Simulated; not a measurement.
Te vacancy in Te3As2

Level of theory: DFT PBEsol, scalar-relativistic, plane waves, PAW. Settings: 420 eV cutoff, 2×2×2 k-mesh, shifted by half a step, Gaussian smearing of 0.02 eV, collinear spin.

Host crystal, relaxed:

```
Te As
1.0
     7.07092   -2.01272   -0.06306
     7.07092    2.01272   -0.06306
    -0.95456    0.00000    9.69512
Te As
6 4
Direct
  0.02938 0.02938 0.28551
  0.97062 0.97062 0.71449
  0.78165 0.78165 0.34071
  0.21835 0.21835 0.65929
  0.37661 0.37661 0.03810
  0.62339 0.62339 0.96190
  0.20048 0.20048 0.14151
  0.79952 0.79952 0.85849
  0.61544 0.61544 0.44782
  0.38456 0.38456 0.55218
```

Supercell of 30 atoms, rows in host cell vectors: -1 2 0; 2 -1 0; 0 0 -1. Atoms relax at the host's cell from a start displaced at random by 0.05 Å near the defect, so other minima may exist. The cell is small, so energies carry finite-size errors of tenths of an eV. The host's Kohn–Sham gap is 0.22 eV. Atoms are taken from and returned to the elements' standard states.

Spin-orbit coupling is left out, which matters for the bands and energies of heavy elements. The starting moments were lost, and the run ended without a moment.

Defect: Te vacancy set at (0.029, 0.029, 0.286) of the host cell. In charge 0 some atom moved by up to 0.8 Å, so the relaxed defect can differ in kind from the start. Before relaxation its nearest neighbours are 2 As at 2.76 Å, 1 As at 2.92 Å.

```json
{"charge": "0", "E_f at the valence band top (eV)": "1.43", "moment (μB)": "0.00", "largest move (Å)": "0.82", "atoms near the site": "1 As at 2.10 Å, 1 As at 2.65 Å, 1 As at 3.19 Å"}
```

Time and hardware: 4 of the runs behind this (inputs of 2 to 30 atoms) took 3.1 s to 30 min of wall time each, on 4 threads of AMD EPYC 9R45 (Zen 5) or Intel Xeon Platinum 8259CL (Skylake/Cascade Lake), where recorded. Among them: PBEsol single point (30 atoms), 8.1 s; PBEsol relaxation (29 atoms), 30 min. This isn't a like-for-like benchmark. Some machines were shared with other jobs. The program was a development build.
